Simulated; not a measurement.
InP: the change of energy less free atoms and pressure with volume scale

All results are calculated. Periodic Kohn-Sham DFT of a crystal at fixed atoms, scaled to volume_scale times the given cell; pressure positive in compression, energy less spherical unpolarised free atoms, largest_vzz the field gradient of largest size among the nuclei.

The cell before it is scaled or strained (space group Fm-3m, No. 225):
```
InP
1.0
      0.0000     2.8550     2.8550
      2.8550     0.0000     2.8550
      2.8550     2.8550     0.0000
In P
1 1
Direct
  0.00000 0.00000 0.00000
  0.50000 0.50000 0.50000
```

Settings of every row: method all-electron LAPW; functional LDA; relativity scalar; k mesh 11x11x11; filling fermi-dirac; smearing width 0.05 eV; basis error target 1 meV/atom; nucleus gaussian.

Atom start moment: 0 on all atoms.

```
row  volume scale  V (Å³/atom)  energy less free atoms (eV/atom)  pressure (GPa)
  1          0.94       21.875                           -4.6069          -6.873
  2          0.96        22.34                           -4.5854          -7.923
  3          0.98       22.806                            -4.561          -8.842
  4          0.99       23.038                           -4.5478          -9.259
  5             1       23.271                                 ?               ?
  6          1.01       23.504                           -4.5198         -10.004
  7          1.02       23.737                           -4.5051         -10.336
  8          1.04       24.202                           -4.4741         -10.928
  9          1.06       24.667                           -4.4416          -11.43
```

Question: what energy less free atoms and pressure should row 5 give?

Worked fit of energy less free atoms. Take u = (V_r/V)^(2/3) − 1 with V_r = 23.271 Å³ an atom, which is twice the finite (Eulerian) strain; such expansions in the strain, on which the Birch-Murnaghan equation of state is built, carry the rest volume and the bulk modulus. The shown rows have u = 0.0421, 0.02759, 0.01355, 0.00673, -0.00662, -0.01313, -0.02581, -0.03809. Least squares give energy less free atoms = −4.53412 − 2.0975 × u + 8.732 × u² eV/atom; a straight line predicts inner rows, each left out in turn, worse (root mean square 0.0045 against 7e-05 eV/atom). The rows lie off it by 0.0000, -0.0001, -0.0001, 0.0000, 0.0001, 0.0000, 0.0001, 0.0000. The withheld row has u = 0, so the fit gives −4.53412 − 2.0975 × (0) + 8.732 × (0)² = -4.5341 eV/atom.

The calculation gave -4.5341 eV/atom. The fit meets it to the printed digit.

Worked fit of pressure. Take u = (V_r/V)^(2/3) − 1 with V_r = 23.271 Å³ an atom, which is twice the finite (Eulerian) strain; such expansions in the strain, on which the Birch-Murnaghan equation of state is built, carry the rest volume and the bulk modulus. The shown rows have u = 0.0421, 0.02759, 0.01355, 0.00673, -0.00662, -0.01313, -0.02581, -0.03809. Least squares give pressure = −9.6439 + 55.872 × u + 236.17 × u² GPa; a straight line predicts inner rows, each left out in turn, worse (root mean square 0.12 against 0.0014 GPa). The rows lie off it by 0.000, 0.000, 0.001, -0.002, -0.001, 0.001, 0.001, -0.001. The withheld row has u = 0, so the fit gives −9.6439 + 55.872 × (0) + 236.17 × (0)² = -9.644 GPa.

The calculation gave -9.645 GPa. The fit lies 0.001 GPa (0.022 % of the column's range) above it, one unit of the last digit.

Run times: 9 timed runs behind this (inputs of 2 atoms) took 7.8 to 11 s of wall time each (median 8 s), on one thread of Intel Xeon Platinum 8488C (Sapphire Rapids). Launch command: `dft run input.yaml --threads 1 --pin off --max-ram 3072MiB --backend cpu --events-out ev --progress --plain --runs-dir out`. The hosts were shared, and the program was a development build.
